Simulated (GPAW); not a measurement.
# SiC (Moissanite 3C) (F-43m) in GPAW: notebook, part 2 of 2

GPAW 26.7.0. Earlier steps stand in the parts before.

## Step 3: Band structure, MS2

Input file run.py:

```python
from ase.dft.bandgap import bandgap
from ase.io import read, write
from ase.units import GPa
from gpaw import GPAW, PW

atoms = read('POSCAR')

calc = GPAW(mode=PW(800),
            xc='MGGA_X_MS2+GGA_C_REGTPSS',
            kpts={'size': (10, 10, 10), 'gamma': True},
            occupations={'name': 'fermi-dirac', 'width': 0.05},
            nbands=11,
            convergence={'density': 1e-05, 'energy': 1e-05},
            maxiter=150,
            txt='gpaw.txt')
atoms.calc = calc
energy = atoms.get_potential_energy()
forces = atoms.get_forces()
stress = atoms.get_stress()
calc.write('gs.gpw')
write('result.traj', atoms)
print(f'Energy: {energy:.6f} eV')
print('Forces (eV/A):')
print(forces.round(4))
print('Stress (GPa):', (stress / GPa).round(3))
print('Fermi level:', round(calc.get_fermi_level(), 4), 'eV')
print(f'Gap: {bandgap(calc)[0]:.4f} eV, direct: {bandgap(calc, direct=True)[0]:.4f} eV')

path = atoms.cell.bandpath('GXWKGLUWLK,UX', npoints=60, eps=1e-4)
bs_calc = calc.fixed_density(kpts=path, symmetry='off', nbands=19,
                             convergence={'bands': 'CBM+6.0', 'eigenstates': 1e-6}, txt='bands.txt')
bs = bs_calc.band_structure()
bs.write('bs.json')
print(f'Gap on the path: {bandgap(bs_calc)[0]:.4f} eV')
```

Input file POSCAR:

```
SiC
1.0
    0.0000000000      2.1790000000      2.1790000000
    2.1790000000      0.0000000000      2.1790000000
    2.1790000000      2.1790000000      0.0000000000
Si C
1 1
Direct
    0.0000000000      0.0000000000      0.0000000000
    0.7500000000      0.7500000000      0.7500000000
```

Potentials or basis: GPAW PAW data sets (gpaw-data 1.2.1), pw.

On the command line:

```bash
OMP_NUM_THREADS=1 python run.py
```

gpaw.txt:

```text
__  _  _
 | _ |_)|_||  |
 |__||  | ||/\| - 26.7.0

Input parameters:
  mode=PW(ecut=800.0),
  convergence={'density': 1e-05, 'energy': 1e-05},
  kpts=MonkhorstPack(size=(10, 10, 10), gamma=True),
  maxiter=150,
  nbands=11,
  occupations=Occupations(name='fermi-dirac', width=0.05),
  xc=XC(name='MGGA_X_MS2+GGA_C_REGTPSS')

Diagonalizing LCAO Hamiltonian
Converting LCAO to pw mode

                 C

       Si

Atoms  # Å, Bohr magnetons
|   | symbol |        x |        y |        z |    initial magnetic moments |
|---|--------|----------|----------|----------|-----------------------------|
| 0 |     Si | 0.000000 | 0.000000 | 0.000000 | ( 0.0000,  0.0000,  0.0000) |
| 1 |      C | 3.268500 | 3.268500 | 3.268500 | ( 0.0000,  0.0000,  0.0000) |

Unit cell  # Å
| periodic |        x |        y |        z |  lengths |    angles |
|----------|----------|----------|----------|----------|-----------|
|      yes | 0.000000 | 2.179000 | 2.179000 | 3.081571 | 60.000000 |
|      yes | 2.179000 | 0.000000 | 2.179000 | 3.081571 | 60.000000 |
|      yes | 2.179000 | 2.179000 | 0.000000 | 3.081571 | 60.000000 |

Number of symmetries: 24
Symmetry operations  # r_c * U_cc + t_c -> r_c
|    | kind |            matrix            |
|----|------|------------------------------|
|  0 |  E   |  1, 0, 0,  0, 1, 0,  0, 0, 1 |
|  1 |  σ   |  1, 0, 0,  0, 0, 1,  0, 1, 0 |
|  2 |  σ   |  1, 0,-1,  0, 1,-1,  0, 0,-1 |
|  3 |  C3  |  1, 0,-1,  0, 0,-1,  0, 1,-1 |
|  4 |  C3  |  1,-1, 0,  0,-1, 1,  0,-1, 0 |
|  5 |  σ   |  1,-1, 0,  0,-1, 0,  0,-1, 1 |
|  6 |  σ   |  0, 1, 0,  1, 0, 0,  0, 0, 1 |
|  7 |  C3  |  0, 1, 0,  0, 0, 1,  1, 0, 0 |
|  8 |  C2  |  0, 1,-1,  1, 0,-1,  0, 0,-1 |
|  9 |  S4  |  0, 1,-1,  0, 0,-1,  1, 0,-1 |
| 10 |  C3  |  0, 0, 1,  1, 0, 0,  0, 1, 0 |
| 11 |  σ   |  0, 0, 1,  0, 1, 0,  1, 0, 0 |
| 12 |  S4  |  0, 0,-1,  1, 0,-1,  0, 1,-1 |
| 13 |  C3  |  0, 0,-1,  0, 1,-1,  1, 0,-1 |
| 14 |  S4  |  0,-1, 1,  1,-1, 0,  0,-1, 0 |
| 15 |  C2  |  0,-1, 1,  0,-1, 0,  1,-1, 0 |
| 16 |  C3  |  0,-1, 0,  1,-1, 0,  0,-1, 1 |
| 17 |  S4  |  0,-1, 0,  0,-1, 1,  1,-1, 0 |
| 18 |  S4  | -1, 1, 0, -1, 0, 1, -1, 0, 0 |
| 19 |  C3  | -1, 1, 0, -1, 0, 0, -1, 0, 1 |
| 20 |  C3  | -1, 0, 1, -1, 1, 0, -1, 0, 0 |
| 21 |  S4  | -1, 0, 1, -1, 0, 0, -1, 1, 0 |
| 22 |  σ   | -1, 0, 0, -1, 1, 0, -1, 0, 1 |
| 23 |  C2  | -1, 0, 0, -1, 0, 1, -1, 1, 0 |

BZ-sampling:
  Number of BZ points: 1000
  Number of IBZ points: 47

  Monkhorst-Pack size: [10, 10, 10]
  Monkhorst-Pack shift: [0.05, 0.05, 0.05]

K-points  # in reciprocal-cell coordinates
|     |                                coordinates |     weight |
|-----|--------------------------------------------|------------|
|   0 | (  0.00000000,   0.00000000,   0.00000000) | 0.00100000 |
|   1 | (  0.10000000,   0.10000000,   0.00000000) | 0.00600000 |
|   2 | (  0.10000000,   0.10000000,   0.10000000) | 0.00800000 |
|   3 | (  0.20000000,   0.10000000,   0.10000000) | 0.01200000 |
|   4 | (  0.20000000,   0.20000000,   0.00000000) | 0.00600000 |
|   5 | (  0.20000000,   0.20000000,   0.10000000) | 0.02400000 |
|   6 | (  0.20000000,   0.20000000,   0.20000000) | 0.00800000 |
|   7 | (  0.30000000,   0.20000000,   0.10000000) | 0.02400000 |
|   8 | (  0.30000000,   0.20000000,   0.20000000) | 0.02400000 |
|   9 | (  0.30000000,   0.30000000,   0.00000000) | 0.00600000 |
| ... |                                            |            |
|  46 | (  0.50000000,   0.50000000,   0.50000000) | 0.00400000 |

Plane wave coefficients: 1090
Cutoff: 800.0 eV

Spin-components: 1 (collinear spins)
Bands:           11
Projectors:      10
Spin-degeneracy: 2
Datatype:        complex128

Parallelization:
  kpt:    1
  domain: 1
  band:   1

Density:
  Valence electrons: 8.0
  Components: 1
  Grid points: [21 21 21]
  Charge: 0.0  # |e|

Potential:
  Grid points: [21 21 21]

species:
  Si:
    name:    Silicon
    Z:       14.0
    valence: 4
    core:    10
    charge:  0.0  # [|e|]
    compensation charges:
      type: gauss
      rc: 0.33  # [Å]
      lmax: 2
    cutoffs:
      filter: 1.86  # [Å]
      core: 2.06  # [Å]
    projectors
    | kind |    occ | energy [eV] | rcut [Å] |
    |------|--------|-------------|----------|
    |   3s |  2.000 |     -10.812 |    1.058 |
    |   3p |  2.000 |      -4.081 |    1.058 |
    |    s |        |      16.399 |    1.058 |
    |    p |        |      23.130 |    1.058 |
    |    d |        |       0.000 |    1.058 |

    Using partial waves for Si as LCAO basis

  C:
    name:    Carbon
    Z:       6.0
    valence: 4
    core:    2
    charge:  0.0  # [|e|]
    compensation charges:
      type: gauss
      rc: 0.20  # [Å]
      lmax: 2
    cutoffs:
      filter: 1.14  # [Å]
      core: 1.14  # [Å]
    projectors
    | kind |    occ | energy [eV] | rcut [Å] |
    |------|--------|-------------|----------|
    |   2s |  2.000 |     -13.751 |    0.635 |
    |   2p |  2.000 |      -5.284 |    0.635 |
    |    s |        |      13.461 |    0.635 |
    |    p |        |      21.927 |    0.635 |
    |    d |        |       0.000 |    0.635 |

    Using partial waves for C as LCAO basis

Reference energy: -8913.972366  # eV

eigensolver:
  PPCG
  Converge bands: occupied
  niter=2

density mixing:
  MSR1-Mixer
  Pratt-step length: 0.05
  Maximum mixing coefficient: 0.75
  Old densities: 10
  SVD Regularization: 0.005
  Good broyden scale: 1.0
  Trust region scale: 1.0
  Backstep threshold: 4.0
  History deletion threshold: 6.0
  Fourier metric: weight=20.0, sigma=0.015

occupation numbers:
  Fermi-Dirac:
    width: 0.0500  # eV

poisson solver:
  ecut: 6400.0  # eV

xc functional:
  name: MGGA_X_MS2+GGA_C_REGTPSS with 2 nearest neighbor stencil

convergence criteria:
- Maximum integral of absolute [dens]ity change: 1e-05 electrons / valence electron
- Maximum [total energy] change in last 3 cyles: 1e-05 eV / valence electron
- Maximum integral of absolute [eigenst]ate change: 4e-08 eV^2 / valence electron
maximum number of iterations: 150

SCF iterations
|iter     | |      energy | eigst |  dens |
|---------|-|-------------|-------|-------|
|iter:   1| |  -30.709354 | -0.07 |       |
|iter:   2| |  -21.470155 | -1.02 | -0.58 |
|iter:   3| |  -21.373929 | -0.44 | -0.62 |
|iter:   4| |  -21.074079 | -1.30 | -0.86 |
|iter:   5| |  -21.136369 | -2.56 | -1.28 |
|iter:   6| |  -21.137187 | -3.38 | -2.14 |
|iter:   7| |  -21.137379 | -4.44 | -2.49 |
|iter:   8| |  -21.137395 | -6.23 | -3.45 |
|iter:   9| |  -21.137396c| -7.16 | -3.97 |
|iter:  10| |  -21.137396c| -8.33c| -4.49 |
|iter:  11| |  -21.137396c| -8.03c| -5.21c|

Converged in 11 steps
Energy contributions relative to reference atoms: (reference = -8913.972366)

Energy contributions:
  Kinetic:          12.073472
  Coulomb:          -9.527170
  Zero:             -0.039586
  External:          0.000000
  Xc:              -23.644111
  Entropy:          -0.000000
  Spinorbit:         0.000000
  ----------------------------
  Free energy:     -21.137396
  Extrapolated:    -21.137396

dipole moment: (-8.073938, -8.073938, -8.073938)  # |e|*Ang

Fermi level: 8.873
Eigenvalues  # (at kpt = [0.000, 0.000, 0.000])
| band index |      eig [eV] | occ [0-2] |
|------------|---------------|-----------|
|          0 |        -7.983 |     2.000 |
|          1 |         8.020 |     2.000 |
|          2 |         8.020 |     2.000 |
|          3 |         8.020 |     2.000 |
|          4 |        14.931 |     0.000 |
|          5 |        16.065 |     0.000 |
|          6 |        16.065 |     0.000 |
|          7 |        16.065 |     0.000 |
|          8 |        23.339 |     0.000 |
|          9 |        23.339 |     0.000 |
|         10 |        25.122 |     0.000 |

Gap: 1.668 eV
Transition (v -> c):
  (s=0, k=0, n=3, [0.00, 0.00, 0.00]) -> (s=0, k=41, n=4, [0.50, 0.50, 0.00])
Direct/indirect transitions are different
Direct gap: 4.881 eV
Transition at: (s=0, k=41, n=3, [0.50, 0.50, 0.00])

Forces  # eV/Ang
|        x |        y |        z |
|----------|----------|----------|
| -0.00000 | -0.00000 | -0.00000 |  # Si   0
|  0.00000 |  0.00000 |  0.00000 |  # C    1

Stress tensor  # eV/Ang^3
|         x |         y |         z |
|-----------|-----------|-----------|
| -0.004837 |  0.000000 | -0.000000 |
|  0.000000 | -0.004837 | -0.000000 |
| -0.000000 | -0.000000 | -0.004837 |

# Writing to gs.gpw (mode='')
```

What came out:

* Free energy: -21.1374 eV
* Pressure: 0.8 GPa
* Band gap on the k mesh: 1.67 eV, indirect (least direct gap 4.88 eV)
* Band gap along the path: 1.67 eV, indirect (least direct gap 4.88 eV)

Levels at the corners of the path, in eV from the valence-band top:
```csv
point,band 1,band 2,band 3,band 4,band 5,band 6
Γ,-16.00,0.00,0.00,0.00,6.91,8.05
X,-11.02,-7.91,-3.21,-3.21,1.67,4.88
W,-10.82,-7.14,-5.00,-4.68,5.57,10.20
K,-11.03,-7.39,-5.55,-2.61,3.50,8.39
Γ,-16.00,0.00,0.00,0.00,6.91,8.05
L,-12.46,-8.65,-1.06,-1.06,6.02,7.88
U,-11.03,-7.39,-5.55,-2.61,3.50,8.39
W,-10.82,-7.14,-5.00,-4.68,5.57,10.20
L,-12.46,-8.65,-1.06,-1.06,6.02,7.88
K,-11.03,-7.39,-5.55,-2.61,3.50,8.39
U,-11.03,-7.39,-5.55,-2.61,3.50,8.39
X,-11.02,-7.91,-3.21,-3.21,1.67,4.88
```

Caveat: the PAW data sets were made with another functional, which shifts forces and pressure a little.

## Step 4: How close it comes

Step 2. Against the measured gap of SiC, 2.4 eV (indirect; quoted in “Insight into the structural, elastic and electronic properties of a new orthorhombic 6O-SiC polytype”, 2020, pmc:7200658), the calculated 1.70 eV is off by -0.70 eV. The value is that of BLYP, without temperature or zero-point motion. Semilocal functionals fall short of measured gaps as a rule.

Step 3. A measured gap of SiC is 2.4 eV (indirect; quoted in “Insight into the structural, elastic and electronic properties of a new orthorhombic 6O-SiC polytype”, 2020, pmc:7200658); the calculated 1.67 eV misses it by -0.73 eV. The value is that of MS2, without temperature or zero-point motion.
